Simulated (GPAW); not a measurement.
Runs of GPAW 26.7.0 on TaCuN2. Symmetry: R-3m, No. 166, trigonal system. Conventional cell: a = 3.136 Å, b = 3.136 Å, c = 17.438 Å, α = 90.00°, β = 90.00°, γ = 120.00°. Ta (site symmetry -3m) has 6 N at 1.99 Å as nearest neighbours. Around Cu (site symmetry -3m) lie 2 N at 2.08 Å. N (site symmetry 3m) is surrounded by 3 Ta at 1.99 Å and 1 Cu at 2.08 Å. 

| task | level | potentials or basis | k mesh | cutoff (eV) | ranks | maxiter | convergence | band path | band points | gap on the mesh (eV) | pressure (GPa) | largest force (eV/Å) |
| --- | --- | --- | --- | --- | --- | --- | --- | --- | --- | --- | --- | --- |
| single point | PBEsol | PAW data sets generated in the run's folder for this functional, pw | 10 × 10 × 10 | 800 | 4 | 150 | - | - | - | (c) | 17.8 | 6.39 |
| single point | LDA | the program's PAW data sets (release 1.2.1) made for this functional, pw | 8 × 8 × 8 | 600 | - | 120 | default | - | - | 0.90 | 5.6 | (b) |
| band structure | LDA | the program's PAW data sets (release 1.2.1) made for this functional, pw | 7 × 7 × 7 | 800 | - | 150 | - | GLB1,BZGX,QFP1Z,LP | 60 | 1.01 | (a) | 6.17 |
| band structure | PBEsol | PAW data sets generated in the run's folder for this functional, pw | 7 × 7 × 7 | 800 | - | 150 | - | GLB1,BZGX,QFP1Z,LP | 60 | 1.02 | 17.8 | 6.39 |
| band structure | r2SCAN | GPAW PAW data sets (gpaw-data 1.2.1), pw | 7 × 7 × 7 | 800 | 4 | 150 | - | GLB1,BZGX,QFP1Z,LP | 60 | (d) | 20.8 | 6.69 |

Alike in all rows: no spin polarisation; cell as given; smearing fermi-dirac 0.05 eV.

Question: Fill in the values left out.

Answer: (a) 11.0; (b) 6.16; (c) 0.95; (d) 1.42.

Caveats: spin-orbit coupling is left out, which moves the levels of the heavy elements; forces of over 1 eV/Å show positions far from the minimum, so gaps and moduli don't describe the material at rest (some runs); the mesh misses the band edges, which the band path finds closer together (some runs); so large a pressure means that the cell lies far from this level's equilibrium, or that cutoff or potentials fall short (some runs); the cutoff is short for stress and forces, so pressures can be off by a GPa or more (some runs); the PAW data sets were made with another functional, which shifts forces and pressure a little (some runs).

A k mesh can miss the band edges, and the runs leave out spin-orbit coupling on Ta.

Not every run made on this cell is shown here.

Wall-clock times with 4 atoms in the input: PBEsol single point, 2.3 min on 4 MPI ranks; LDA single point, 3.4 min on one thread; r2SCAN band structure, 4.4 min on 4 MPI ranks; PBEsol band structure, 5.8 min on one thread; LDA band structure, 10 min on one thread. They ran on various Arm Neoverse and Intel Xeon processors. Each time covers all that its run computed. The hosts were shared with other jobs, which can slow a run.
